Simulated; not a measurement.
MgSe (Fm-3m), tetragonal deformation path

All numbers below come from DFT PBE, scalar-relativistic, plane waves, PAW. The runs took a 420 eV cutoff, a Γ-centred 10×10×10 mesh and Gaussian smearing (0.05 eV). No spin polarisation. Energies are free energies at this smearing, counted from the undisturbed cell; pressure is positive in compression.

Reference structure (as given, not relaxed at this level; it stands at 2.0 GPa):

```
Mg Se
1.0
     0.00000    2.72550    2.72550
     2.72550    0.00000    2.72550
     2.72550    2.72550    0.00000
Mg Se
1 1
Direct
  0.00000 0.00000 0.00000
  0.50000 0.50000 0.50000
```

At fixed volume and fractional coordinates, lengths along (0.000, 0.000, 1.000) are scaled against those across it; ρ is that ratio over its starting value.

```
    ρ  ΔE (meV/atom)
0.650         1401.9
0.707          780.4
0.780          339.5
0.850          127.6
0.920           30.3
0.960            6.9
1.000            0.0
1.050            9.2
1.100           33.9
1.200          119.3
1.300          243.9
1.414          428.6
1.500          597.2
```

(1) Predict the gap on the mesh (eV) at each point.

Results:

(1)
```csv
ρ,gap on the mesh (eV)
0.650,2.40
0.707,2.22
0.780,1.61
0.850,1.43
0.920,1.52
0.960,1.65
1.000,1.83
1.050,1.63
1.100,1.52
1.200,1.58
1.300,1.94
1.414,2.07
1.500,2.15
```

Time and hardware: 13 of the runs behind this (PBE single point; inputs of 2 atoms) took 2.6 to 5.1 s of wall time each (median 3.6 s), on one thread of Arm Neoverse V1. Launch command: `dft run input.yaml --threads 1 --pin off --max-ram 2560MiB --backend cpu --events-out ev --progress --plain --runs-dir out`. The hosts were shared with other jobs. The program was a development build.
